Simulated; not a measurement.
## CsPbBr3, space group Pm-3m: a relaxation of the ions, step by step

Computed with the DFT code, driven from Python.

Notebook, run cell by cell (the value of a cell's last expression is shown):

**Cell 1**
```python
from pathlib import Path

import dft
from ase import Atoms
from ase.data import atomic_numbers
from ase.neighborlist import neighbor_list
import numpy as np
import spglib
```

**Cell 2**
```python
atoms = Atoms(
    ["Cs", "Pb", "Br", "Br", "Br"],
    scaled_positions=[
        [0.0, 0.0, 0.0],
        [0.5, 0.5, 0.5],
        [0.0, 0.5, 0.5],
        [0.5, 0.0, 0.5],
        [0.5, 0.5, 0.0],
    ],
    cell=[
        [5.87, 0.0, 0.0],
        [0.0, 5.87, 0.0],
        [0.0, 0.0, 5.87],
    ],
    pbc=True,
)
atoms.rattle(stdev=0.075, seed=80)
system = dft.Crystal.from_ase(atoms)
```

**Cell 3**
```python
system.resolved().sites[-1]
```
Output:
```text
Site(symbol='Br', position=(0.49502354990518943, 0.5057385976630715, -0.006054930867323443), moment=None, axis=None, held=None, saved=None)
```

**Cell 4**
```python
calc = (
    system.calculation()
    .functional("PBE")
    .basis(31 * dft.Ry)
    .kpoints(3)
    .occupations("fixed")
    .relax(max_steps=30)
    .density()
    .electron_localization_function()
    .output_files(volumetric_format="npy")
)
steps = []
```

**Cell 5**
```python
def collect(event):
    if event["event"] == "relax_step":
        steps.append(event["data"])
```

**Cell 6**
```python
done = calc.session().plan().execute(on_event=collect)
summary = done.report
```

**Cell 7**
```python
sorted(key for key in summary if key.endswith("_ev"))
```
Output:
```text
['band_edges_ev', 'eigenvalues_ev', 'energy_sigma0_ev', 'entropy_ts_ev', 'fermi_energy_ev',
 'free_energy_ev', 'gap_by_band_count_ev', 'harris_foulkes_ev', 'internal_energy_ev',
 'lagrangian_ev', 'lagrangian_sigma0_ev', 'loop_eigenvalues_ev', 'loop_fermi_energy_ev',
 'occupations_fermi_energy_ev', 'residual_norms_ev']
```

**Cell 8**
```python
print("step   energy (eV)     max comp. (eV/A)  SCF")
for s in steps:
    print(f"{s['step']:4d} {s['lagrangian_ev']:15.5f} {s['allowed_force_max_ev_ang']:12.4f} {s['n_scf']:5d}")
```
Output:
```text
step   energy (eV)     max comp. (eV/A)  SCF
   1    -25933.32095       0.2463     6
   2    -25933.33148       0.1580     4
   3    -25933.34154       0.0078     5
   4    -25933.34154       0.0078     3
   5    -25933.34181       0.0049     5
   6    -25933.34193       0.0102     5
   7    -25933.34198       0.0022     5
```

**Cell 9**
```python
first, last = steps[0], steps[-1]
symbols = [site.symbol for site in done.lattice.sites]
print(f"energy gained {first['lagrangian_ev'] - last['lagrangian_ev']:.4f} eV in {len(steps) - 1} steps")
```
Output:
```text
energy gained 0.0210 eV in 6 steps
```

**Cell 10**
```python
fractions = [site.position_frac for site in done.lattice.sites]
numbers = [atomic_numbers[s] for s in symbols]
for tolerance in (1e-3, 1e-2, 1e-1):
    print(f"space group at {tolerance} A:", spglib.get_spacegroup((done.lattice.cell_ang, fractions, numbers), symprec=tolerance))
```
Output:
```text
space group at 0.001 A: P1 (1)
space group at 0.01 A: R3 (146)
space group at 0.1 A: Pm-3m (221)
```

**Cell 11**
```python
print("relaxed fractional positions")
for site in done.lattice.sites:
    print(f"  {site.symbol:2s}", " ".join(f"{v % 1:8.5f}" for v in np.round(site.position_frac, 5)))
```
Output:
```text
relaxed fractional positions
  Cs  0.99852  0.00065  0.99706
  Pb  0.49835  0.50043  0.49633
  Br  0.99822  0.50089  0.49605
  Br  0.49805  0.00044  0.49689
  Br  0.49808  0.49993  0.99638
```

**Cell 12**
```python
final = Atoms(symbols, positions=last["positions_ang"], cell=done.lattice.cell_ang, pbc=True)
i, j, d = neighbor_list("ijd", final, 4.5)
print("neighbours within 1.1 times the shortest distance of each atom (A)")
for atom in range(len(final)):
    near = [m for m in np.argsort(d) if i[m] == atom]
    shell = [m for m in near if d[m] < 1.1 * d[near[0]]]
    print(f"{symbols[atom]}{atom} ({len(shell)}):", ", ".join(f"{symbols[j[m]]} {d[m]:.3f}" for m in shell))
```
Output:
```text
neighbours within 1.1 times the shortest distance of each atom (A)
Cs0 (12): Br 4.145, Br 4.146, Br 4.148, Br 4.148, Br 4.149, Br 4.150, Br 4.152, Br 4.152, Br 4.153, Br 4.154, Br 4.156, Br 4.156
Pb1 (6): Br 2.934, Br 2.935, Br 2.935, Br 2.935, Br 2.935, Br 2.936
Br2 (2): Pb 2.934, Pb 2.936
Br3 (2): Pb 2.935, Pb 2.935
Br4 (2): Pb 2.935, Pb 2.935
```

**Cell 13**
```python
energy = summary["free_energy_ev"]
print("CsPbBr3: {:.6f} eV = {:.6f} Ry = {:.6f} Ha".format(energy, energy / 13.605693, energy / 27.211386))
print("Fermi level {:.4f} eV, {} k-points, {} symmetry operations".format(summary["fermi_energy_ev"], summary["n_kpoints"], summary["n_symmetry_ops"]))
```
Output:
```text
CsPbBr3: -25933.341978 eV = -1906.065496 Ry = -953.032748 Ha
Fermi level 2.5508 eV, 14 k-points, 1 symmetry operations
```

**Cell 14**
```python
folder = Path(done.write_results("elf"))
elf = np.load(folder / "elf.npy")
peak = np.unravel_index(elf.argmax(), elf.shape)
print(f"largest ELF {elf.max():.3f} at grid fractions", np.round(np.array(peak) / elf.shape, 3))
for level in (0.2, 0.5, 0.7, 0.8, 0.9):
    print(f"share of the cell with ELF over {level}: {np.mean(elf > level):.3f}")
```
Output:
```text
largest ELF 0.899 at grid fractions [0.575 0.    0.625]
share of the cell with ELF over 0.2: 0.492
share of the cell with ELF over 0.5: 0.296
share of the cell with ELF over 0.7: 0.200
share of the cell with ELF over 0.8: 0.127
share of the cell with ELF over 0.9: 0.000
```

Reading the output:
- Total energies depend on the potentials; only differences at equal settings carry meaning. A total without «per atom» is that of the cell as typed.
- Along an axis with an odd division the mesh misses the point at one half; a gap read on a finite mesh is an upper bound on this functional's gap.
- Spin-orbit coupling, left out here, can change this gap by several tenths of an eV, and inverted bands can meet off the mesh.
- Under fixed occupations the level called the Fermi level is the highest filled one on the SCF mesh; off the mesh a filled band can lie a little above it.
- An absolute Fermi energy rests on an arbitrary zero of the periodic potential and has no direct meaning.
- Energies along a relaxation are free energies. A last row that repeats the one before re-solves the same geometry more tightly.
- Densities and potentials on the grid are those of the valence electrons, and inside the cores they hang on the potentials used.
- The structure is a deposited one; some such entries were measured under pressure or heat, so a shift against it needn't be the functional's error alone.
- Levels are Kohn-Sham eigenvalues on this mesh, without spin-orbit coupling.
- Wall time of the script: 38 s on 1 thread of Arm Neoverse V1, on a shared host, peak memory 0.52 GiB.
